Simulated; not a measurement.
The system is TlI.

```
CELL_PARAMETERS angstrom
4.19800 0.00000 0.00000
0.00000 4.19800 0.00000
0.00000 0.00000 4.19800
ATOMIC_POSITIONS crystal
Tl 0.00000 0.00000 0.00000
I 0.50000 0.50000 0.50000
```

Base run:

| Quantity | Value |
| --- | --- |
| Program | unnamed code |
| Functional | HSE06 |
| Potentials or basis | all-electron PAW datasets made for the crystal |
| Cutoff | 290 eV (chosen from the basis error) |
| k mesh | 4 × 4 × 4 |
| Occupations | fermi-dirac, width 0.05 eV |
| Spin | no spin polarisation |

Its results: band gap on the k mesh 2.25 eV, indirect (least direct gap 2.59 eV); pressure 1.1 GPa.

Q: The run is repeated on the same cell with these changes: functional from HSE06 to PBEsol; cutoff from 290 eV (chosen from the basis error) to 240 eV (chosen from the basis error). What comes out?

A: Band gap on the k mesh 1.59 eV, indirect (least direct gap 1.85 eV); pressure -0.7 GPa.

HSE06 gives the wider gap, since exact exchange removes part of the self-interaction.

Caveats: spin-orbit coupling is left out, which as a rule narrows the gap of such compounds by several tenths of an eV.

A k mesh can miss the band edges.

The runs don't all hold the same shells in valence.

Wall times with 2 atoms in the input: PBEsol single point, 4.6 s on 2 threads of Intel Xeon at 2.5 GHz (Skylake/Cascade Lake); HSE06 single point, 2.2 min on one thread of AMD EPYC 7R43 (Zen 3). Each time covers all that its run computed. The hosts were shared, and the program was a development build.
